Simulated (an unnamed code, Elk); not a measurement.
# Bonding profile in AlRh

```xyz
2
Lattice="2.9773 0.0000 0.0000 0.0000 2.9773 0.0000 0.0000 0.0000 2.9773" Properties=species:S:1:pos:R:3 pbc="T T T"
Al    0.0000    0.0000    0.0000
Rh    1.4887    1.4887    1.4887
```

Atoms are numbered in the order listed.

The cell is the one relaxed in the Materials Project (mp-364), not relaxed further here; entries there can be hypothetical.

Theory: DFT, PBE, all-electron APW+lo, Dirac cores, scalar-relativistic bands in Elk 11.2.3 with local patches.

The runs use a Γ-centred 11×11×11 k mesh, Fermi–Dirac smearing of 0.0272 eV, R·Kmax = 8 on the mean sphere radius, lmax = 10, no spin polarisation; Elk's stock basis has no local orbital for empty d or f shells, so empty levels can lie too high; the unnamed code's LAPW agrees with Elk's plain run of this crystal in finding no gap (where the two part, Elk's levels and gaps are left out).

The line runs from the nucleus of Al1 to its nearest neighbour, Rh2 or a periodic image of it, 2.578 Å away.

Sphere radii: Al 2.05, Rh 2.43 bohr.

The ELF can kink where the line crosses a sphere's surface.

Task: What are the place and value of the density minimum between the two nuclei?

Result: 0.27 e/Å³, about 0.96 Å from Al1, where the ELF is 0.24.

The profile (rows next to the minimum left out):

| x (Å) | density (e/Å³) | ELF |
| --- | --- | --- |
| 0.087 | 191 | 0.36 |
| 0.219 | 39.6 | 0.79 |
| 0.350 | 11.7 | 0.86 |
| 0.481 | 2.98 | 0.64 |
| 0.612 | 0.848 | 0.15 |
| 1.398 | 0.428 | 0.31 |
| 1.530 | 0.62 | 0.31 |
| 1.661 | 1.05 | 0.40 |
| 1.792 | 2.06 | 0.56 |
| 1.923 | 4.32 | 0.72 |
| 2.054 | 8.59 | 0.76 |
| 2.185 | 14.3 | 0.33 |
| 2.316 | 61.1 | 0.50 |
| 2.447 | 451 | 0.49 |

Wall time with 2 atoms in the input: unnamed code, 16 s, on one thread (processor not recorded). The unnamed code was a development build.
